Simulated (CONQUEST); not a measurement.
## CaH2O2 (Portlandite) under changes of volume

One of the cells (10.957 Å³/atom); the others are scaled copies at fixed shape and fractional positions:

```
Ca O H
1.0
     3.58900    0.00000    0.00000
     0.00000    4.91100    0.00000
     0.00000    0.00000    6.21633
Ca O H
2 4 4
Direct
  0.00000 0.00000 0.00000
  0.50000 0.00000 0.50000
  0.00000 0.23410 0.33333
  0.50000 0.23410 0.83333
  0.00000 0.76590 0.66667
  0.50000 0.76590 0.16667
  0.00000 0.42850 0.33333
  0.50000 0.42850 0.83333
  0.00000 0.57150 0.66667
  0.50000 0.57150 0.16667
```

- Program: CONQUEST 1.3
- Functional: PBEsol
- Potentials or basis: PseudoDojo NC PBEsol, DZP, grid of 40 × 60 × 72 points
- k mesh: 8 × 6 × 5
- Occupations: fermi-dirac, width 0.05 eV
- Spin: no spin polarisation

```tsv
volume (Å³/atom)	energy over the lowest point (meV/atom)	pressure (GPa)	gap on the mesh (eV)	largest force (eV/Å)
10.299	16.69	7.4	4.33	2.679
10.518	?	?	?	?
10.738	2.78	2.9	4.17	1.883
10.957	0.12	1.0	4.10	1.600
11.176	0.00	-0.8	4.02	1.362
11.395	2.17	-2.4	3.95	1.141
11.614	6.37	-3.8	3.88	0.923
```

Problem. What does the run at 10.518 Å³/atom give?

Solution. Energy over the lowest point 8.16 meV/atom; pressure 5.1 GPa; gap on the mesh 4.25 eV; largest force 2.270 eV/Å.

Worked out: A Birch-Murnaghan fit of order 3 (a polynomial in V^(-2/3)) to the other rows has its minimum at 11.08 Å³/atom with B0 = V·E''(V) = 88 GPa and B' = 3.9 at fixed shape and positions, which overstates the stiffness. It gives 8.21 meV/atom at 10.518 Å³/atom, against the run's 8.16, and -dE/dV = 5.0 GPa, against 5.1. A straight line through the other rows of the gap, of slope -3.75 eV per unit of ln V, gives 4.25 eV, against the run's 4.25.

Energies are extrapolated to zero smearing.

Caveats: an odd mesh through Γ misses points on the zone boundary, where band edges often lie; the basis of atomic orbitals isn't converged, which shifts pressures, moduli and gaps; forces of over 1 eV/Å show positions far from the minimum, so gaps and moduli don't describe the material at rest (some runs).

Time and hardware: 7 timed runs behind this (PBEsol equation of state) took 7.6 to 11 min of wall time each (median 8.3 min), on one thread of Intel Xeon at 2.5 GHz (Skylake/Cascade Lake). Launch command: `OMP_NUM_THREADS=1 Conquest`. The hosts were shared with other jobs.
